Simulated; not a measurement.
# Al2O3 (R-3c): S in place of O, part 2 of 2

What happens around S in place of O in Al2O3 (R-3c)? The defect sits in a supercell of 40 host atoms, whose cell is held.

DFT PBE, scalar-relativistic, plane waves, PAW. Earlier steps stand in the parts before.

## Step 5: More of the same log: S_O, charge +0, atoms relaxed at the host's cell

The log, continued:

```text
relax step   6: F+E_penalty+E_count = -22608.88989307 eV  Δ(F+E_penalty+E_count) = -8.327e-4 eV  max|allowed force component| = 1.162e-2 eV/Å  Δτ_max = 0.0035 Å  (5 SCF iters, accepted)
SCF converged after 5 iterations
Free energy (F): -22608.889893 eV
Harris-Foulkes:  -22608.889893 eV  (|F-HF|=5.29e-8)
Internal energy: -22608.889893 eV  (E = F + TS)
E sigma→0 (E₀):  -22608.889893 eV
Fermi energy:    11.692296 eV
--- Per-component energies (eV) ---
  E_band       = 281.268923
  E_kinetic    = 4670.247193
  E_local      = -7770.127850  (includes V_loc(G=0)·N_el)
  E_nonlocal   = 1279.681553
  E_hartree    = 2894.673548
  E_xc         = -2480.843578
  E_vxc        = -2785.662896  (∫ρ·V_xc dr)
  E_paw        = -11729.160532  (= ΣΔE_a)
  E_vpaw       = -902.296072  (= ΣTr[D̂ρ^β])
  E_aug_tail   = 0.058178  (compensation charges beyond the density's cutoff)
  E_ewald      = -9473.418405
  E_smearing   = -0.000000  (= −TS)
  E_closure    = 0.000000  (closes the sum)
  Σ components = -22608.889893   (vs F -22608.889893, Δ=0.00e0)
--- Forces (eV/Å), atoms counted from 1 ---
  atom   1  Al    -0.00204616    -0.00074921     0.00129606
  atom   2  Al     0.00308760     0.00027175     0.00565159
  atom   3  Al    -0.00605259    -0.00158207    -0.00237091
  atom   4  Al    -0.00021219     0.00476794     0.00060408
  atom   5  Al     0.00308760    -0.00027175    -0.00565159
  atom   6  Al    -0.00204616     0.00074921    -0.00129606
  atom   7  Al    -0.00605259     0.00158207     0.00237091
  atom   8  Al    -0.00021219    -0.00476794    -0.00060408
  atom   9  Al     0.01161488     0.00115774    -0.01132641
  atom  10  Al    -0.00185716    -0.00046451    -0.00316912
  atom  11  Al    -0.00211733    -0.00137248    -0.00443150
  atom  12  Al     0.00089236     0.00412038    -0.00039396
  atom  13  Al    -0.00185716     0.00046451     0.00316912
  atom  14  Al     0.01161488    -0.00115774     0.01132641
  atom  15  Al    -0.00211733     0.00137248     0.00443150
  atom  16  Al     0.00089236    -0.00412038     0.00039396
  atom  17  S     -0.01046368     0.00000000     0.00000000
  atom  18  O      0.00045557     0.00000000     0.00000000
  atom  19  O     -0.00191671     0.00007051    -0.00312446
  atom  20  O     -0.00191671    -0.00007051     0.00312446
  atom  21  O     -0.00571416    -0.00043455     0.00019159
  atom  22  O      0.00050904     0.00307268     0.00311511
  atom  23  O      0.00125232    -0.00368012    -0.00179777
  atom  24  O     -0.00109800     0.00509980     0.00260035
  atom  25  O      0.00673092     0.00670904     0.00002126
  atom  26  O      0.00038441    -0.00290265     0.00274838
  atom  27  O      0.00292028     0.00527686     0.00174417
  atom  28  O     -0.00563884    -0.00068844    -0.00076564
  atom  29  O     -0.00563884     0.00068844     0.00076564
  atom  30  O      0.00292028    -0.00527686    -0.00174417
  atom  31  O      0.00673092    -0.00670904    -0.00002126
  atom  32  O      0.00038441     0.00290265    -0.00274838
  atom  33  O     -0.00109800    -0.00509980    -0.00260035
  atom  34  O      0.00125232     0.00368012     0.00179777
  atom  35  O     -0.00571416     0.00043455    -0.00019159
  atom  36  O      0.00050904    -0.00307268    -0.00311511
  atom  37  O     -0.00007231     0.00000000     0.00000000
  atom  38  O      0.00187806     0.00000000     0.00000000
  atom  39  O      0.00334438     0.00325240    -0.00163680
  atom  40  O      0.00334438    -0.00325240     0.00163680
  max |Σ_I F_I| component: 3.62e-5 eV/Å
--- Band table (eV) ---
  k-point 0: bands = ["-11.1764", "-10.6102", "-10.3553", "-10.3443", "-10.1106", "-9.8407", "-9.8041", "-9.4214", "-9.3407", "-9.3153", "-9.2087", "-9.1775", "-9.0937", "-9.0772", "-8.9407", "-8.8879", "-8.7872", "-8.7455", "-8.6695", "-8.6411", "-8.5963", "-8.5300", "-8.4785", "-3.5047", "1.2600", "1.2800", "1.3580", "1.6115", "1.9165", "2.0103", "2.0582", "2.0973", "2.2556", "2.3069", "2.3532", "2.4459", "2.5671", "2.7317", "2.7962", "2.8661", "3.0532", "3.5656", "3.6216", "3.6977", "3.7503", "3.7709", "3.8526", "3.9111", "3.9846", "4.2118", "4.2564", "4.5152", "4.7708", "4.8638", "5.0874", "5.1170", "5.2493", "5.2803", "5.3168", "5.3505", "5.3709", "5.4099", "5.4384", "5.5073", "5.5602", "5.5993", "5.7173", "5.9038", "6.0240", "6.0769", "6.1373", "6.2286", "6.2840", "6.3766", "6.4185", "6.4449", "6.4813", "6.5384", "6.5563", "6.6072", "6.7213", "6.8561", "6.8642", "6.9593", "6.9724", "7.0408", "7.1486", "7.2166", "7.2425", "7.2959", "7.3093", "7.3654", "7.5262", "7.9615", "8.3820", "8.6583", "14.7079", "15.7699", "16.0113", "16.3378", "16.5395", "16.6060", "16.7353", "16.8404", "17.1060", "17.1254", "17.3278", "17.4363", "17.4954", "17.6283", "17.9653", "18.1031", "18.2325", "18.4874", "18.6529", "18.8655", "18.8880", "18.9640", "19.0255", "19.1638", "19.2964", "19.4417", "19.5192", "19.6426", "19.6669", "19.8259", "19.9272", "20.0258", "20.0877", "20.1855", "20.2029", "20.2717", "20.3651", "20.5566", "20.5964", "20.6302"]
  k-point 1: bands = ["-11.1370", "-10.6137", "-10.4959", "-10.3833", "-9.9748", "-9.9458", "-9.6922", "-9.4193", "-9.3035", "-9.2433", "-9.2273", "-9.1490", "-9.0712", "-9.0242", "-8.9854", "-8.8885", "-8.8683", "-8.7807", "-8.7346", "-8.6909", "-8.6056", "-8.4831", "-8.4377", "-3.5116", "1.0735", "1.5826", "1.6325", "1.6672", "1.7216", "1.8161", "1.9276", "2.0433", "2.1312", "2.2198", "2.4353", "2.4774", "2.6651", "2.8511", "2.9773", "3.1252", "3.1742", "3.4191", "3.5257", "3.5850", "3.6169", "3.6800", "3.8055", "3.9455", "4.0106", "4.2743", "4.3493", "4.4588", "4.6281", "4.6626", "4.8674", "4.9461", "5.0859", "5.1999", "5.3275", "5.3587", "5.4147", "5.5266", "5.5565", "5.7114", "5.7775", "5.8736", "5.9420", "5.9578", "5.9992", "6.1409", "6.1580", "6.2256", "6.2419", "6.2662", "6.3606", "6.3885", "6.4848", "6.5319", "6.6038", "6.6597", "6.7136", "6.7830", "6.8329", "6.9308", "7.0190", "7.0510", "7.0925", "7.1653", "7.2245", "7.2931", "7.3435", "7.3881", "7.4031", "7.9321", "8.3719", "8.6511", "14.9624", "15.8941", "16.2505", "16.3730", "16.4516", "16.5585", "16.8762", "16.9329", "17.2132", "17.3114", "17.3710", "17.5174", "17.7234", "17.8070", "17.8843", "17.9488", "18.0346", "18.1474", "18.2550", "18.3404", "18.5850", "18.6617", "18.8036", "18.9674", "19.1700", "19.2286", "19.2898", "19.4982", "19.6181", "19.7919", "19.9383", "19.9782", "20.0982", "20.1682", "20.3430", "20.5283", "20.6718", "20.8060", "20.8809", "20.9047"]
  k-point 2: bands = ["-11.1355", "-10.6452", "-10.4607", "-10.3569", "-10.0780", "-9.8761", "-9.7021", "-9.4118", "-9.3036", "-9.2211", "-9.1975", "-9.1326", "-9.1026", "-9.0362", "-8.9783", "-8.9371", "-8.8930", "-8.7784", "-8.7181", "-8.6536", "-8.5941", "-8.4982", "-8.4455", "-3.5079", "1.1170", "1.5556", "1.6179", "1.6909", "1.7668", "1.8388", "1.8841", "1.9349", "2.1437", "2.2110", "2.3107", "2.4247", "2.6773", "2.8926", "2.9729", "3.1485", "3.2144", "3.4775", "3.5240", "3.5776", "3.6447", "3.7082", "3.8223", "3.9751", "4.1887", "4.3547", "4.4541", "4.5061", "4.5811", "4.6244", "4.7721", "4.9541", "5.0023", "5.2025", "5.2390", "5.3443", "5.3952", "5.4826", "5.5686", "5.6129", "5.6723", "5.8695", "5.8999", "5.9858", "6.0528", "6.1035", "6.1747", "6.2255", "6.2687", "6.3132", "6.3438", "6.4081", "6.4467", "6.5617", "6.6087", "6.6691", "6.7311", "6.7721", "6.8457", "6.8668", "7.0099", "7.0490", "7.0903", "7.1701", "7.2042", "7.2954", "7.3236", "7.4208", "7.4703", "8.0475", "8.2902", "8.6767", "14.9774", "15.9494", "16.2273", "16.3641", "16.4818", "16.6183", "16.8676", "16.9430", "17.1564", "17.2794", "17.3993", "17.5753", "17.6636", "17.7643", "17.8417", "17.9263", "18.0258", "18.2343", "18.2736", "18.4358", "18.4901", "18.5824", "18.7008", "18.9245", "19.1025", "19.1966", "19.4300", "19.5618", "19.7674", "19.8604", "19.9637", "20.0192", "20.0965", "20.2264", "20.3371", "20.4175", "20.5578", "20.7245", "20.8052", "20.9343"]
--- Relaxed structure (6 steps of the walk, 5 accepted, 0 SCFs on fresh bases) ---
  F+E_penalty+E_count = -22608.88989307 eV   max|allowed force component| = 1.162e-2 eV/Å
  atoms:
    - { symbol: Al, position: [0.1417904437546889, 0.14700497778001678, 0.1589781418616744] }
    - { symbol: Al, position: [0.6475985444682748, 0.6492408364832257, 0.14474528958284721] }
    - { symbol: Al, position: [0.6499374729690511, 0.14959483326535516, 0.6453597339938821] }
    - { symbol: Al, position: [0.13488240366765336, 0.6464706933698634, 0.6436326114295131] }
    - { symbol: Al, position: [0.35075916351677433, 0.3524014555317253, 0.35525471041715273] }
    - { symbol: Al, position: [0.852995022219983, 0.8582095562453109, 0.3410218581383254] }
    - { symbol: Al, position: [0.8504051667346446, 0.3500625270309488, 0.8546402660061178] }
    - { symbol: Al, position: [0.3535293066301366, 0.8651175963323465, 0.8563673885704868] }
    - { symbol: Al, position: [0.6830730211816957, 0.6549075200113258, 0.6295932878702659] }
    - { symbol: Al, position: [0.1410726492746559, 0.1486943735063722, 0.6424655955571437] }
    - { symbol: Al, position: [0.14823442345140658, 0.6471448020748879, 0.14475818027013354] }
    - { symbol: Al, position: [0.6457777783803442, 0.14887096505381486, 0.15144755584538816] }
    - { symbol: Al, position: [0.8513056264936278, 0.8589273507253442, 0.8575344044428564] }
    - { symbol: Al, position: [0.3450924799886743, 0.31692697881830445, 0.8704067121297341] }
    - { symbol: Al, position: [0.3528551979251123, 0.8517655765485934, 0.35524181972986646] }
    - { symbol: Al, position: [0.8511290349461851, 0.3542222216196559, 0.34855244415461184] }
    - { symbol: S, position: [0.41563759148916435, 0.5843624085108358, 0.75] }
    - { symbol: O, position: [0.9027886482655549, 0.09721135173444517, 0.75] }
    - { symbol: O, position: [0.9022435047252285, 0.5982340322504238, 0.24830250016678018] }
    - { symbol: O, position: [0.4017659677495761, 0.09775649527477148, 0.25169749983321976] }
    - { symbol: O, position: [0.40066050639620066, 0.2389482607028782, 0.5979707137774042] }
    - { symbol: O, position: [0.9076378515976651, 0.7593756470667308, 0.5874585378467285] }
    - { symbol: O, position: [0.9006123926080851, 0.2501625349587809, 0.09902102303354948] }
    - { symbol: O, position: [0.4028428500940977, 0.7557717294213641, 0.10194555947003509] }
    - { symbol: O, position: [0.6027011326843783, 0.7553074922033305, 0.39709156600234286] }
    - { symbol: O, position: [0.09346378974186098, 0.250370787518075, 0.4028031106970209] }
    - { symbol: O, position: [0.09149441100835731, 0.7539721727535766, 0.9046187889301838] }
    - { symbol: O, position: [0.598648442249891, 0.2409373304199796, 0.9068488761611332] }
    - { symbol: O, position: [0.7590626695800204, 0.40135155775010894, 0.593151123838867] }
    - { symbol: O, position: [0.24602782724642336, 0.9085055889916427, 0.5953812110698163] }
    - { symbol: O, position: [0.2446925077966695, 0.39729886731562164, 0.10290843399765712] }
    - { symbol: O, position: [0.7496292124819252, 0.9065362102581391, 0.0971968893029792] }
    - { symbol: O, position: [0.2442282705786359, 0.5971571499059023, 0.3980544405299649] }
    - { symbol: O, position: [0.7498374650412191, 0.09938760739191488, 0.4009789769664504] }
    - { symbol: O, position: [0.7610517392971218, 0.5993394936037992, 0.9020292862225959] }
    - { symbol: O, position: [0.2406243529332693, 0.09236214840233503, 0.9125414621532718] }
    - { symbol: O, position: [0.5944070560257041, 0.4055929439742958, 0.24999999999999997] }
    - { symbol: O, position: [0.0959863214783982, 0.9040136785216017, 0.24999999999999997] }
    - { symbol: O, position: [0.09015479568124002, 0.39663704235359565, 0.7497325669590369] }
    - { symbol: O, position: [0.6033629576464044, 0.90984520431876, 0.750267433040963] }
```

It took 25 s on 8 threads of Arm Neoverse V2, shared host; peak memory 0.98 GiB.

Relaxation path:

```csv
step,energy from step 1 (eV/cell),largest force component (eV/Å)
1,0.0000,7.0914
2,-2.7085,2.0257
3,-3.0718,0.4696
4x,-2.4974,1.1373
5,-3.1486,0.0572
6,-3.1494,0.0116
```

Step 1 is the start. 1 step was tried and not accepted (marked x).

The largest move, 0.28 Å, is shared by several atoms, Al9 among them.

Result: free energy -22608.890 eV, gap on the mesh 6.03 eV.

Density in a lattice plane of the grid's cell (edges 7.07 and 7.07 Å, at 0.584 of the third edge), which holds S and O.

Values in e/Å³, 12 rows by 12 columns:
```
 0.07  0.14  0.12  0.10  0.22  0.30  0.16  0.13  1.30  7.10  2.73  0.19
 0.08  0.14  0.13  0.24  0.86  1.18  0.71  0.21  0.60  2.89  1.27  0.17
 0.11  0.19  0.18  0.46  1.24 -0.05  1.27  0.44  0.22  0.33  0.20  0.09
 0.15  0.13  0.10  0.38  0.96  1.18  1.09  0.45  0.11  0.15  0.14  0.12
 0.13  0.11  0.15  0.23  0.24  0.30  0.27  0.20  0.14  0.20  0.17  0.15
 0.06  0.15  0.70  1.15  0.32  0.08  0.07  0.11  0.15  0.14  0.10  0.07
 0.07  0.17  2.28  7.16  1.51  0.13  0.06  0.13  0.13  0.09  0.14  0.15
 0.38  0.16  1.02  3.47  0.93  0.12  0.08  0.14  0.13  0.17  0.95  1.79
 1.34  0.21  0.25  0.36  0.17  0.08  0.12  0.22  0.17  0.32  3.04  7.28
 0.70  0.15  0.09  0.16  0.13  0.12  0.15  0.16  0.09  0.22  0.85  2.01
 0.13  0.12  0.14  0.19  0.13  0.13  0.12  0.11  0.14  0.21  0.16  0.16
 0.06  0.13  0.14  0.11  0.08  0.08  0.07  0.11  0.56  1.35  0.50  0.08
```
Columns run along the first of these edges and rows up along the second, over one cell in 12 and 12 even steps from the bottom left corner. Atoms in the plane (fractional): S at (0.42, 0.75), O at (0.90, 0.25), O at (0.24, 0.40), O at (0.76, 0.90).

ELF in the same plane.

Values, 12 rows by 12 columns:
```
0.04 0.25 0.12 0.06 0.46 0.68 0.33 0.10 0.82 0.35 0.83 0.35
0.04 0.09 0.08 0.32 0.76 0.77 0.79 0.16 0.67 0.80 0.79 0.21
0.09 0.19 0.10 0.73 0.73 0.03 0.80 0.74 0.19 0.47 0.21 0.04
0.11 0.07 0.02 0.77 0.91 0.77 0.92 0.83 0.02 0.06 0.09 0.10
0.17 0.04 0.09 0.17 0.34 0.68 0.68 0.24 0.06 0.22 0.10 0.20
0.05 0.24 0.82 0.80 0.38 0.05 0.05 0.11 0.11 0.11 0.06 0.05
0.04 0.31 0.83 0.34 0.83 0.20 0.03 0.19 0.14 0.04 0.14 0.23
0.55 0.10 0.83 0.78 0.76 0.13 0.04 0.08 0.08 0.13 0.77 0.83
0.83 0.19 0.38 0.48 0.15 0.03 0.09 0.23 0.10 0.41 0.79 0.31
0.82 0.11 0.00 0.08 0.08 0.13 0.11 0.14 0.01 0.31 0.81 0.83
0.19 0.05 0.09 0.18 0.09 0.21 0.16 0.05 0.08 0.21 0.08 0.23
0.05 0.20 0.11 0.07 0.04 0.05 0.04 0.14 0.78 0.83 0.65 0.06
```
Columns run along the first of these edges and rows up along the second, over one cell in 12 and 12 even steps from the bottom left corner. Atoms in the plane (fractional): S at (0.42, 0.75), O at (0.90, 0.25), O at (0.24, 0.40), O at (0.76, 0.90).

Both are smooth fields of the valence electrons: close to the nuclei they are not physical.

Maxima of ELF outside the ion cores: 0.94 on the S–Al line, 1.0 Å from S; 0.87 on the O–Al line, 0.7 Å from O; 0.86 in the shell around O, 0.6 Å from O.

## Step 6: The neighbours

| state | neighbours of the first change (round the atom where it ends) | largest move from the ideal sites (Å) | cell moment (μB) | gap on the mesh (eV) |
| --- | --- | --- | --- | --- |
| ideal sites | 2 Al at 1.87, 2 Al at 1.99 Å |  | 0.00 |  |
| charge 0 | 2 Al at 2.09, 2 Al at 2.18 Å | 0.28 | 0.00 | 6.03 |

## Step 7: What came out

The summary covers parts 1 to 2.

| quantity | value |
| --- | --- |
| formation energy, neutral | 6.64 eV |
| largest move, neutral | 0.28 Å |

With atoms taken from and given to the elements' standard states, the neutral defect costs 6.64 eV; that is one limit of the chemical potentials, and it holds no correction for gases. In the neutral cell the 4 nearest neighbours move out by 0.20 Å on average. A cell of 40 atoms is small: the defect feels its images, and no test of size was made.
